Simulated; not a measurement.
**ScS under pressure: fit and missing row**

ScS, Fm-3m, a = 5.147 Å. The structure is a COD entry; whether it is the stable form wasn't checked. The program: PBEsol, PAW, 420 eV, Γ-centred 14×14×14 mesh on 2 atoms, Gaussian smearing 0.10 eV; no spin polarisation. Cell and atoms are relaxed at each pressure, and no other structure is tried, so the rows at high pressure may lie past a change of phase.

| V (Å³/atom) | P (GPa) |
| --- | --- |
| ? | 90.00 |
| 13.113 | 49.98 |
| 14.504 | 25.00 |
| 15.582 | 11.96 |
| 16.471 | 4.06 |
| 16.896 | 0.99 |
| 17.046 | 0.00 |
| 17.214 | -1.06 |

Task: Take V0 = 17.046 Å³/atom, fit the third-order Birch–Murnaghan form to the other rows, and predict the missing volume.

Result: With the Eulerian strain f = ½[(V0/V)^(2/3) − 1] and y = P/[3f(1 + 2f)^(5/2)], the form is the line y = B0 + 1.5 B0 (B0′ − 4) f. Rows (f, y): 0.09555, 112.6; 0.05683, 112.0; 0.03085, 111.3; 0.01157, 110.5; 0.00295, 110.2; -0.00326, 110.2. Means f = 0.03241, y = 111.13; Σ(Δf)² = 0.007160, ΣΔfΔy = 0.1875; the slope is their ratio. y = 110.3 + 26.19 f GPa, so B0 = 110.3 GPa and B0′ = 4 + 2 × (26.19)/(3 × 110.3) = 4.16. P = 90.00 GPa is met at f = 0.14127 (y = 114.00), so V = V0 (1 + 2f)^(−3/2) = 11.736 Å³/atom. The run gave 11.708 Å³/atom, so the fit is 0.028 Å³/atom too high, 0.51 % of the span of the series, against an rms of 0.002 Å³/atom on the fitted rows. The row lies outside the fitted range. The points of y bend away from a line: a fourth-order term fitted to them gives P = 90.09 GPa at this row's volume (the line 91.03, the run 90.00).

Spin polarisation was left out, and a magnetic state may lie lower. The mesh isn't the same in all rows (14×14×14, 16×16×16).

Timing: 8 of the runs behind this (inputs of 2 atoms) took 8.9 to 22 s of wall time each (median 13 s), on one thread of Intel Xeon Platinum 8259CL (Skylake/Cascade Lake), where recorded. Of these: PBEsol cell relaxation, 15 s. Launch command of the longest: `dft run input.yaml --threads 1 --pin off --max-ram 1331MiB --backend cpu --events-out ev --progress --plain --runs-dir out`. Some hosts were shared with other jobs. The program was a development build.
